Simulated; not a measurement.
# LiTiO2: one candidate structure, part 2 of 3

Where does LiTiO2 go from the start given, structure listed in a database for this formula (Fd-3m, No. 227)?

DFT PBE, scalar-relativistic, plane waves, PAW. Earlier steps stand in the parts before.

### 3 A loose first relaxation

input.yaml

```yaml
crystal:
  lattice:
    - [0.0, 4.1490186694, 4.1490186694]
    - [4.1490186694, 0.0, 4.1490186694]
    - [4.1490186694, 4.1490186694, 0.0]
  atoms:
    - { symbol: Li, position: [0.625, 0.125, 0.125] }
    - { symbol: Li, position: [0.125, 0.125, 0.625] }
    - { symbol: Li, position: [0.125, 0.625, 0.125] }
    - { symbol: Li, position: [0.125, 0.125, 0.125] }
    - { symbol: Ti, position: [0.625, 0.625, 0.125] }
    - { symbol: Ti, position: [0.625, 0.125, 0.625] }
    - { symbol: Ti, position: [0.125, 0.625, 0.625] }
    - { symbol: Ti, position: [0.625, 0.625, 0.625] }
    - { symbol: O, position: [0.87121174, 0.38636477, 0.87121174] }
    - { symbol: O, position: [0.37878826, 0.37878826, 0.37878826] }
    - { symbol: O, position: [0.87121174, 0.87121174, 0.38636477] }
    - { symbol: O, position: [0.38636477, 0.87121174, 0.87121174] }
    - { symbol: O, position: [0.87121174, 0.87121174, 0.87121174] }
    - { symbol: O, position: [0.86363523, 0.37878826, 0.37878826] }
    - { symbol: O, position: [0.37878826, 0.86363523, 0.37878826] }
    - { symbol: O, position: [0.37878826, 0.37878826, 0.86363523] }
basis:
  ecutwfc: 420
kpoints:
  mp_grid: { grid: [4, 4, 4] }
hamiltonian:
  xc: pbe
scf:
  occupations: { method: gaussian, width: 0.1 }
  lower_state_search: "off"
output:
  forces: true
  stress: true
  eigenvalues: true
relax:
  adjacent_minimum: "off"
  f_tol: 0.04
  max_steps: 70
  cell: { stress_tol: 0.4 }
```

Launch:

```
> dft run input.yaml --threads 1 --pin off --max-ram 2560MiB --backend cpu --events-out ev --progress --plain --runs-dir out
```

The log of the run:

```text
Warning: RAYON_NUM_THREADS=1 ignored (pool sized by the plan → 1); use --threads N
Engine: dft, x86_64-unknown-linux-gnu
Pseudopotentials: kind: paw
Pseudopotential: Li, paw, valence charge 3, recommended cutoff 420 eV (normal), Li.paw
Pseudopotential: Ti, paw, valence charge 12, recommended cutoff 420 eV (normal), Ti.paw
Pseudopotential: O, paw, valence charge 6, recommended cutoff 420 eV (normal), O.paw
Functional definition: PBE
  parameter kappa = 0.804
  parameter beta = 0.06672455060314922
  exchange = pbe_x(kappa = kappa, mu = beta*pi^2/3)
  correlation = pbe_c(beta = beta)
Crystal: 16 atoms, lattice volume = 142.845 Å³
Basis set: ecut = 420 eV, 2741 PW (Γ), exchange–correlation on 80×80×80 points (8 copies of the dense FFT grid, shifted against one another)
Bands: 70, of which v1, the nominal top of the filled ones, is band 54 counted from 1 (53 counted from 0)
Symmetry: 48 space group operations
Space group: Fd-3m (ITA 227), of the structure as read, at distance tolerance 5.2e-5 Å
k-points: 8 of 64
Non-local potential: Li, projectors of the file, l = 0: 3, l = 1: 2, l = 2: 1
Non-local potential: Ti, projectors of the file, l = 0: 3, l = 1: 2, l = 2: 3, l = 3: 1
Non-local potential: O, projectors of the file, l = 0: 2, l = 1: 2, l = 2: 1
PAW form: soft (Blöchl's): semilocal exchange-correlation on the pseudo side does not see the compensation charge
PAW one-centre angular grid: Li, 110 points (default); XC on 64 Gauss nodes
PAW one-centre angular grid: Ti, 590 points (default); XC on 64 Gauss nodes
PAW one-centre angular grid: O, 110 points (default); XC on 64 Gauss nodes
Initial density: superposition of atomic densities (neutral atoms: chi_scale 0, normalization atom), corrected by the library's trained network
Initial wavefunctions: pseudopotential atomic-orbital guess
Functional: x = pbe(κ = 0.804, μ = 0.2195149727645171), c = pbe(β = 0.06672455060314922)
SCF iter   1: F=—  HF=-15378.796299 eV  |F-HF|=—  |Δ(HF+E_count)|=         —  Δρ=3.58e-3  dr2=1.70e-2  ethr=1.77e-3  ⟨swp⟩=5.5  Hψ=2164  notcnv=0  defer=2
preconditioner: auto → Kerker (q_TF=auto, 2.604 Å⁻¹)  [metal: Δε(μ)=0.038 eV  Ē_g=10.706 eV  σ=0.100 eV  W_gap=0.21  n_scr=50 (ndim 8)  ℏωp=25.6 eV  f_vac=0.000  D(μ)=7.60/eV (n_scr^D=64)]
SCF iter   2: F=—  HF=-15378.793427 eV  |F-HF|=—  |Δ(HF+E_count)|=   2.87e-3  Δρ=1.85e-3  dr2=6.05e-3  ethr=1.58e-5  ⟨swp⟩=1.0  Hψ=648  notcnv=0  defer=3
SCF iter   3: F=—  HF=-15378.792771 eV  |F-HF|=—  |Δ(HF+E_count)|=   6.57e-4  Δρ=3.93e-4  dr2=4.53e-4  ethr=5.60e-6  ⟨swp⟩=2.0  Hψ=718  notcnv=0  defer=3
SCF iter   4: F=—  HF=-15378.792683 eV  |F-HF|=—  |Δ(HF+E_count)|=   8.81e-5  Δρ=1.17e-4  dr2=2.79e-5  ethr=4.19e-7  ⟨swp⟩=2.0  Hψ=720  notcnv=0  defer=3
SCF iter   5: F=—  HF=-15378.792872 eV  |F-HF|=—  |Δ(HF+E_count)|=   1.89e-4  Δρ=3.03e-5  dr2=1.88e-6  ethr=2.59e-8  ⟨swp⟩=2.0  Hψ=717  notcnv=0  defer=3
SCF iter   6: F=—  HF=-15378.792872 eV  |F-HF|=—  |Δ(HF+E_count)|=   3.45e-7  Δρ=8.18e-6  dr2=1.76e-7  ethr=1.74e-9  ⟨swp⟩=2.0  Hψ=720  notcnv=0  defer=3
SCF iter   7: F=-15378.792872 eV  HF=-15378.792872 eV  |F-HF|=4.58e-9  |Δ(HF+E_count)|=   4.77e-9  Δρ=2.80e-6  dr2=1.57e-8  ethr=9.26e-11  ⟨swp⟩=8.5  Hψ=2116  notcnv=0
SCF 1 converged in 7 iterations: F = -15378.792872 eV  dr2 = 1.57e-8
relax step   1: F+E_penalty+E_count = -15378.79287197 eV  Δ(F+E_penalty+E_count) = +0.000e0 eV  max|allowed force component| = 1.117e-1 eV/Å  Δτ_max = 0.0000 Å  P = +4.223 GPa  Ω = 142.845 Å³  (7 SCF iters, dr2 threshold 1.00e-7 eV, accepted)
Crystal: 16 atoms, lattice volume = 144.769 Å³
Initial density: handed on by an earlier stage of this run
Initial wavefunctions: those handed on with the density
iter 1 solved again at ethr=2.84e-6 eV; its pass at ethr=3.10e-3 eV (dr2=3.07e-3 eV) is discarded
SCF iter   1: F=—  HF=-15378.820320 eV  |F-HF|=—  |Δ(HF+E_count)|=         —  Δρ=1.48e-3  dr2=2.98e-3  ethr=2.84e-6  ⟨swp⟩=2.0  Hψ=2312  notcnv=0
preconditioner: auto → Kerker (q_TF=auto, 2.598 Å⁻¹)  [metal: Δε(μ)=0.066 eV  Ē_g=10.599 eV  σ=0.100 eV  W_gap=0.36  n_scr=50 (ndim 8)  ℏωp=25.4 eV  f_vac=0.000  D(μ)=7.22/eV (n_scr^D=58)]
SCF iter   2: F=—  HF=-15378.819589 eV  |F-HF|=—  |Δ(HF+E_count)|=   7.31e-4  Δρ=5.40e-4  dr2=8.31e-4  ethr=2.76e-6  ⟨swp⟩=2.0  Hψ=734  notcnv=0
SCF iter   3: F=—  HF=-15378.819602 eV  |F-HF|=—  |Δ(HF+E_count)|=   1.27e-5  Δρ=2.11e-4  dr2=2.21e-4  ethr=7.69e-7  ⟨swp⟩=2.0  Hψ=764  notcnv=0
SCF iter   4: F=—  HF=-15378.819555 eV  |F-HF|=—  |Δ(HF+E_count)|=   4.67e-5  Δρ=5.96e-5  dr2=1.04e-5  ethr=2.05e-7  ⟨swp⟩=2.0  Hψ=769  notcnv=0
iter 5 did not close the SCF: its close was put off for the readings that it lacked (scf_convergence_deferred on its scf_iter line)
SCF iter   5: F=-15378.819554 eV  HF=-15378.819554 eV  |F-HF|=2.17e-7  |Δ(HF+E_count)|=   1.47e-6  Δρ=2.05e-5  dr2=9.81e-7  ethr=9.59e-9  ⟨swp⟩=2.0  Hψ=767  notcnv=0
SCF iter   6: F=-15378.819554 eV  HF=-15378.819554 eV  |F-HF|=2.44e-8  |Δ(HF+E_count)|=   1.55e-8  Δρ=6.00e-6  dr2=6.18e-8  ethr=9.09e-10  ⟨swp⟩=2.4  Hψ=1790  notcnv=0
SCF 2 converged in 6 iterations: F = -15378.819554 eV  dr2 = 6.18e-8
relax step   2: F+E_penalty+E_count = -15378.81955391 eV  Δ(F+E_penalty+E_count) = -2.668e-2 eV  max|allowed force component| = 2.428e-2 eV/Å  Δτ_max = 0.0006 Å  P = +1.455 GPa  Ω = 144.769 Å³  energy of the carried Pulay correction = -7.768e-3 eV  (6 SCF iters, dr2 threshold 1.60e-6 eV, accepted)
Crystal: 16 atoms, lattice volume = 145.968 Å³
Basis set: ecut = 420 eV, 2837 PW (Γ), exchange–correlation on 80×80×80 points (8 copies of the dense FFT grid, shifted against one another)
iter 1 solved again at ethr=9.09e-7 eV; its pass at ethr=3.10e-3 eV (dr2=9.82e-4 eV) is discarded
SCF iter   1: F=—  HF=-15378.820043 eV  |F-HF|=—  |Δ(HF+E_count)|=         —  Δρ=7.31e-4  dr2=7.17e-4  ethr=9.09e-7  ⟨swp⟩=2.0  Hψ=2308  notcnv=0
preconditioner: auto → Kerker (q_TF=auto, 2.595 Å⁻¹)  [metal: Δε(μ)=0.057 eV  Ē_g=10.548 eV  σ=0.100 eV  W_gap=0.31  n_scr=50 (ndim 8)  ℏωp=25.3 eV  f_vac=0.000  D(μ)=7.44/eV (n_scr^D=64)]
SCF iter   2: F=—  HF=-15378.820076 eV  |F-HF|=—  |Δ(HF+E_count)|=   3.30e-5  Δρ=2.72e-4  dr2=1.96e-4  ethr=6.64e-7  ⟨swp⟩=2.0  Hψ=744  notcnv=0
SCF iter   3: F=—  HF=-15378.820033 eV  |F-HF|=—  |Δ(HF+E_count)|=   4.34e-5  Δρ=1.03e-4  dr2=5.20e-5  ethr=1.81e-7  ⟨swp⟩=2.0  Hψ=720  notcnv=0
SCF iter   4: F=—  HF=-15378.820023 eV  |F-HF|=—  |Δ(HF+E_count)|=   9.73e-6  Δρ=3.35e-5  dr2=2.82e-6  ethr=4.81e-8  ⟨swp⟩=2.0  Hψ=770  notcnv=0
iter 5 did not close the SCF: its close was put off for the readings that it lacked (scf_convergence_deferred on its scf_iter line)
SCF iter   5: F=-15378.820022 eV  HF=-15378.820022 eV  |F-HF|=1.03e-7  |Δ(HF+E_count)|=   4.61e-7  Δρ=1.08e-5  dr2=2.75e-7  ethr=2.62e-9  ⟨swp⟩=2.0  Hψ=754  notcnv=0
SCF iter   6: F=-15378.820022 eV  HF=-15378.820022 eV  |F-HF|=2.10e-9  |Δ(HF+E_count)|=   3.15e-8  Δρ=3.88e-6  dr2=2.45e-8  ethr=2.54e-10  ⟨swp⟩=2.1  Hψ=1699  notcnv=0
SCF 3 converged in 6 iterations: F = -15378.820022 eV  dr2 = 2.45e-8
relax step   3: F+E_penalty+E_count = -15378.82002240 eV  Δ(F+E_penalty+E_count) = -4.685e-4 eV  max|allowed force component| = 2.858e-3 eV/Å  Δτ_max = 0.0022 Å  P = +0.045 GPa  Ω = 145.968 Å³  energy of the carried Pulay correction = -1.256e-2 eV  (6 SCF iters, dr2 threshold 1.60e-6 eV, accepted)
Initial wavefunctions: pseudopotential atomic-orbital guess (no wavefunctions were taken with the density)
iter 1 solved again at ethr=1.24e-8 eV; its pass at ethr=3.10e-3 eV (dr2=1.34e-5 eV) is discarded
SCF iter   1: F=—  HF=-15378.832986 eV  |F-HF|=—  |Δ(HF+E_count)|=         —  Δρ=3.78e-4  dr2=1.23e-5  ethr=1.24e-8  ⟨swp⟩=3.1  Hψ=3442  notcnv=0
preconditioner: auto → Kerker (q_TF=auto, 2.595 Å⁻¹)  [metal: Δε(μ)=0.058 eV  Ē_g=10.546 eV  σ=0.100 eV  W_gap=0.32  n_scr=50 (ndim 8)  ℏωp=25.3 eV  f_vac=0.000  D(μ)=7.41/eV (n_scr^D=64)]
SCF iter   2: F=—  HF=-15378.834085 eV  |F-HF|=—  |Δ(HF+E_count)|=   1.10e-3  Δρ=1.90e-4  dr2=2.56e-6  ethr=1.14e-8  ⟨swp⟩=2.0  Hψ=947  notcnv=0
SCF iter   3: F=—  HF=-15378.834394 eV  |F-HF|=—  |Δ(HF+E_count)|=   3.08e-4  Δρ=2.49e-5  dr2=1.25e-7  ethr=2.37e-9  ⟨swp⟩=2.0  Hψ=834  notcnv=0
iter 4 did not close the SCF: its close was put off for the readings that it lacked (scf_convergence_deferred on its scf_iter line)
SCF iter   4: F=-15378.834398 eV  HF=-15378.834398 eV  |F-HF|=3.64e-9  |Δ(HF+E_count)|=   4.01e-6  Δρ=1.89e-6  dr2=7.96e-9  ethr=1.15e-10  ⟨swp⟩=2.0  Hψ=798  notcnv=0
iter 5 did not close the SCF: its close was put off for the readings that it lacked (scf_convergence_deferred on its scf_iter line)
SCF iter   5: F=-15378.834398 eV  HF=-15378.834398 eV  |F-HF|=9.71e-10  |Δ(HF+E_count)|=   6.29e-9  Δρ=8.23e-7  dr2=3.28e-9  ethr=7.37e-12  ⟨swp⟩=1.0  Hψ=560  notcnv=0
SCF iter   6: F=-15378.834398 eV  HF=-15378.834398 eV  |F-HF|=2.02e-10  |Δ(HF+E_count)|=  6.37e-11  Δρ=2.61e-7  dr2=1.37e-10  ethr=3.03e-12  ⟨swp⟩=2.5  Hψ=1745  notcnv=0
SCF 4 converged in 6 iterations: F = -15378.834398 eV  dr2 = 1.37e-10
relax step   4: F+E_penalty+E_count = -15378.83439770 eV  Δ(F+E_penalty+E_count) = -1.438e-2 eV  max|allowed force component| = 2.665e-3 eV/Å  Δτ_max = 0.0000 Å  P = +0.218 GPa  Ω = 145.968 Å³  stress off target by 2.18e-1 GPa  SCF on the basis re-selected at this cell (its energy is not comparable with the rows above)  (6 SCF iters)
basis re-selected at this cell: Δ(F+E_penalty+E_count) = -1.438e-2 eV, ΔP = +0.173 GPa vs the last step (what re-selecting the basis moved, of the pressure what is left beyond the Pulay correction that the steps carried, after the strain that the cell walked since its last selection, with what the two solves' SCF thresholds leave and, on support functions, any second-order correction that the steps lacked; it is no measure of the basis error at this ecutwfc). This SCF's stress stands 2.18e-1 GPa from its target on what of the cell is left free (relax.cell.stress_tol is 4.00e-1 GPa) and its largest allowed force component is 2.66e-3 eV/Å (relax.f_tol is 4.00e-2 eV/Å): within both
SCF converged after 6 iterations
Free energy (F): -15378.834398 eV
Harris-Foulkes:  -15378.834398 eV  (|F-HF|=2.02e-10)
Internal energy: -15378.797318 eV  (E = F + TS)
E sigma→0 (E₀):  -15378.815858 eV
Entropy (-TS):   -0.037079 eV (-2.317 meV/atom)
Fermi energy:    11.943080 eV
--- Per-component energies (eV) ---
  E_band       = -974.116770
  E_kinetic    = 2594.675941
  E_local      = -6729.963037  (includes V_loc(G=0)·N_el)
  E_nonlocal   = 276.355362
  E_hartree    = 2605.256496
  E_xc         = -1033.790634
  E_vxc        = -1310.937499  (∫ρ·V_xc dr)
  E_paw        = -5536.299091  (= ΣΔE_a)
  E_vpaw       = -1014.780646  (= ΣTr[D̂ρ^β])
  E_aug_tail   = 0.019573  (compensation charges beyond the density's cutoff)
  E_ewald      = -7555.051928
  E_smearing   = -0.037079  (= −TS)
  E_closure    = -0.000000  (closes the sum)
  Σ components = -15378.834398   (vs F -15378.834398, Δ=0.00e0)
--- Forces (eV/Å), atoms counted from 1 ---
  atom   1  Li     0.00000000    -0.00000000     0.00000000
  atom   2  Li     0.00000000    -0.00000000    -0.00000000
  atom   3  Li     0.00000000    -0.00000000     0.00000000
  atom   4  Li     0.00000000    -0.00000000     0.00000000
  atom   5  Ti     0.00000000    -0.00000000     0.00000000
  atom   6  Ti     0.00000000    -0.00000000     0.00000000
  atom   7  Ti     0.00000000    -0.00000000     0.00000000
  atom   8  Ti     0.00000000    -0.00000000    -0.00000000
  atom   9  O      0.00266485    -0.00266485     0.00266485
  atom  10  O      0.00266485     0.00266485     0.00266485
  atom  11  O      0.00266485     0.00266485    -0.00266485
  atom  12  O     -0.00266485     0.00266485     0.00266485
  atom  13  O     -0.00266485    -0.00266485    -0.00266485
  atom  14  O      0.00266485    -0.00266485    -0.00266485
  atom  15  O     -0.00266485     0.00266485    -0.00266485
  atom  16  O     -0.00266485    -0.00266485     0.00266485
  max |Σ_I F_I| component: 6.51e-18 eV/Å
--- Stress (GPa, compression-positive) ---
        0.217817       0.000000      -0.000000
        0.000000       0.217817       0.000000
        0.000000       0.000000       0.217817
  P = ⅓ Tr σ = 0.2178 GPa (2.178 kbar)
--- Band table (eV; the first three rows and the last of 8) ---
  k-point 0: bands = ["-46.3684", "-46.2890", "-46.2890", "-46.2890", "-34.3297", "-34.3074", "-34.3074", "-34.3074", "-23.2410", "-22.8493", "-22.8493", "-22.8493", "-22.6124", "-22.6124", "-22.4954", "-22.4954", "-22.4954", "-22.4237", "-22.4237", "-22.4237", "-8.8266", "-7.9185", "-7.9185", "-7.9185", "-7.4944", "-7.4944", "-7.4944", "-7.4840", "3.7016", "4.0553", "4.0553", "4.0553", "4.9553", "4.9553", "4.9707", "5.9453", "5.9453", "6.2705", "6.2705", "6.2705", "6.6020", "6.6020", "6.6020", "7.1111", "7.1111", "7.1111", "7.1249", "7.1249", "7.1249", "8.1147", "8.1147", "8.1147", "10.8123", "10.8123", "11.3427", "12.3568", "12.3568", "12.3568", "13.6005", "13.6005", "13.6005", "13.6110", "13.6110", "13.6110", "14.9564", "14.9564", "15.4323", "15.4323", "15.4323", "15.4619"]
  k-point 1: bands = ["-46.3601", "-46.2973", "-46.2890", "-46.2890", "-34.3275", "-34.3098", "-34.3075", "-34.3075", "-23.1851", "-22.8401", "-22.8203", "-22.8203", "-22.6046", "-22.6046", "-22.5676", "-22.5078", "-22.5078", "-22.4500", "-22.4500", "-22.4236", "-8.6733", "-7.9674", "-7.8787", "-7.8787", "-7.6702", "-7.5327", "-7.5327", "-7.4361", "4.0024", "4.2459", "4.2459", "4.4797", "4.9663", "4.9663", "5.0285", "5.7857", "5.7857", "6.0572", "6.1279", "6.1279", "6.2086", "6.5008", "6.5008", "6.9153", "7.0521", "7.0521", "7.2803", "7.2803", "7.4000", "7.4028", "8.0546", "8.0546", "11.2167", "11.2167", "11.6166", "12.3850", "12.4413", "12.4413", "13.2807", "13.2807", "13.2843", "13.5946", "13.5946", "13.6098", "14.8131", "14.8131", "15.2345", "15.2345", "15.2843", "15.2922"]
  k-point 2: bands = ["-46.3486", "-46.3090", "-46.2890", "-46.2890", "-34.3244", "-34.3130", "-34.3075", "-34.3075", "-23.1177", "-22.8138", "-22.7864", "-22.7864", "-22.6683", "-22.5704", "-22.5704", "-22.5605", "-22.5605", "-22.4673", "-22.4673", "-22.4236", "-8.4296", "-7.9984", "-7.9503", "-7.8272", "-7.8272", "-7.5827", "-7.5827", "-7.3918", "4.4437", "4.4547", "4.4547", "5.0839", "5.1365", "5.1365", "5.2356", "5.4889", "5.4889", "5.9059", "5.9084", "6.0120", "6.0120", "6.0231", "6.1955", "6.1955", "6.8849", "7.2122", "7.2122", "7.4476", "7.4476", "7.6188", "7.9289", "7.9289", "11.6509", "11.6509", "11.9012", "12.4500", "12.6994", "12.6994", "12.7497", "12.7497", "12.9153", "13.5865", "13.5865", "13.6083", "14.8580", "14.8580", "14.8862", "14.8862", "15.1036", "15.1528"]
  k-point 7: bands = ["-46.3288", "-46.3288", "-46.2890", "-46.2890", "-34.3188", "-34.3188", "-34.3075", "-34.3075", "-22.9777", "-22.9777", "-22.7208", "-22.7208", "-22.6474", "-22.6474", "-22.5787", "-22.5787", "-22.4999", "-22.4999", "-22.4755", "-22.4755", "-8.1280", "-8.1280", "-7.9064", "-7.9064", "-7.7108", "-7.7108", "-7.5636", "-7.5636", "4.8764", "4.8764", "4.9167", "4.9167", "5.0380", "5.0380", "5.4217", "5.4217", "5.5143", "5.5143", "6.0120", "6.0120", "6.1404", "6.1404", "6.4180", "6.4180", "6.8475", "6.8475", "7.0182", "7.0182", "7.2638", "7.2638", "7.5032", "7.5032", "12.0764", "12.0764", "12.0966", "12.0966", "12.5907", "12.5907", "12.9922", "12.9922", "13.3074", "13.3074", "13.4289", "13.4289", "14.5867", "14.5867", "14.9350", "14.9350", "15.0832", "15.0832"]
--- Relaxed structure (3 steps of the walk, 3 accepted, 1 SCFs on fresh bases) ---
  F+E_penalty+E_count = -15378.83439770 eV   max|allowed force component| = 2.665e-3 eV/Å   (the final SCF, on the basis selected at the relaxed cell)
  cell:  # Å, volume = 145.9681 Å³
    - [-1.2260738954155016e-34, 4.179034856373332, 4.179034856373332]
    - [4.179034856373332, 1.6042460384819708e-34, 4.179034856373332]
    - [4.179034856373332, 4.179034856373332, 2.288936655402315e-34]
  atoms:
    - { symbol: Li, position: [0.6249999999999999, 0.125, 0.125] }
    - { symbol: Li, position: [0.12499999999999999, 0.12499999999999999, 0.6249999999999999] }
    - { symbol: Li, position: [0.125, 0.6249999999999999, 0.125] }
    - { symbol: Li, position: [0.12499999999999999, 0.12499999999999999, 0.12499999999999999] }
    - { symbol: Ti, position: [0.6249999999999999, 0.6249999999999999, 0.125] }
    - { symbol: Ti, position: [0.6249999999999999, 0.125, 0.6249999999999998] }
    - { symbol: Ti, position: [0.125, 0.6249999999999999, 0.6249999999999998] }
    - { symbol: Ti, position: [0.6249999999999999, 0.6249999999999999, 0.6249999999999999] }
    - { symbol: O, position: [0.871100939412046, 0.3866971817638615, 0.871100939412046] }
    - { symbol: O, position: [0.37889906058795375, 0.37889906058795375, 0.37889906058795375] }
    - { symbol: O, position: [0.871100939412046, 0.871100939412046, 0.3866971817638615] }
    - { symbol: O, position: [0.3866971817638615, 0.871100939412046, 0.871100939412046] }
    - { symbol: O, position: [0.871100939412046, 0.871100939412046, 0.871100939412046] }
    - { symbol: O, position: [0.8633028182361381, 0.37889906058795375, 0.37889906058795375] }
    - { symbol: O, position: [0.37889906058795375, 0.8633028182361381, 0.37889906058795375] }
    - { symbol: O, position: [0.37889906058795375, 0.37889906058795375, 0.8633028182361381] }
```

Run time: 19 s. Hardware: 1 thread of Oxide Virtual Turin-like (Zen 5), shared host; peak memory 0.49 GiB.

Relaxation path:

```csv
step,energy from step 1 (eV/cell),largest force component (eV/Å),pressure (GPa),volume (Å³)
1,0.0000,0.1117,4.22,142.85
2,-0.0267,0.0243,1.46,144.77
3,-0.0271,0.0029,0.04,145.97
4,-0.0415,0.0027,0.22,145.97
```

Step 1 is the start. Step 4 repeats the geometry before it on a plane-wave basis chosen anew for that cell, so its energy need not be comparable with the rows above.

|  | before | after | change |
| --- | --- | --- | --- |
| a (Å) | 5.868 | 5.910 | +0.7 % |
| b (Å) | 5.868 | 5.910 | +0.7 % |
| c (Å) | 5.868 | 5.910 | +0.7 % |
| volume (Å³/atom) | 8.93 | 9.12 | +2.2 % |
| shortest distance (Å) | 2.044 | 2.057 | +0.7 % |
| space group (0.01 Å) | Fd-3m | Fd-3m | same |

Forces and stress were held to the start's 48 operations: a distortion of lower symmetry was not tested.

(Continued in part 3 of 3.)
